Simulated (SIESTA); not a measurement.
## TaSe2: equation of state with LDA

The system is TaSe2.

```
Ta Se
1.0
     3.50985    0.00000    0.00000
    -1.75492    3.03962    0.00000
     0.00000    0.00000    6.59960
Ta Se
1 2
Direct
  0.00000 0.00000 0.00000
  0.33333 0.66667 0.24661
  0.66667 0.33333 0.75339
```

The cell is a database's computed one.

| Quantity | Value |
| --- | --- |
| Program | SIESTA 5.4.2 |
| Task | equation of state |
| Functional | LDA |
| Potentials or basis | PseudoDojo 0.4 standard (LDA files) |
| Basis | DZP (energy shift 0.003 Ry; two zetas on semicore shells) |
| Grid cutoff | 800 Ry |
| Energy shift | 0.003 Ry |
| k mesh | 9 × 9 × 4 |
| Occupations | fermi-dirac, width 0.05 eV |
| Spin | no spin polarisation |

```
Equilibrium volume                        : 22.83 Å³/atom
Bulk modulus at fixed shape and positions : 118 GPa
Pressure derivative of the bulk modulus   : 4.4
```

Energy against volume, from the lowest point:
```tsv
volume (Å³/atom)	energy (meV/atom)
22.061	9.63
22.531	1.02
23.000	0.00
23.469	5.81
23.939	17.73
24.408	35.08
24.878	57.33
```

All runs of the series together: 19 min on 1 thread of Intel(R) Xeon(R) Processor @ 2.50GHz (Skylake/Cascade Lake) (shared host).

Caveat: short orbitals over semicore shells can move pressures by several GPa; the cell was scaled at fixed shape and fractional positions, which overstates the stiffness of a crystal with free parameters, most of all of layers and chains; the basis of atomic orbitals isn't converged, which shifts pressures, moduli and gaps. The run has no spin-orbit coupling, so splittings on Ta are missing.
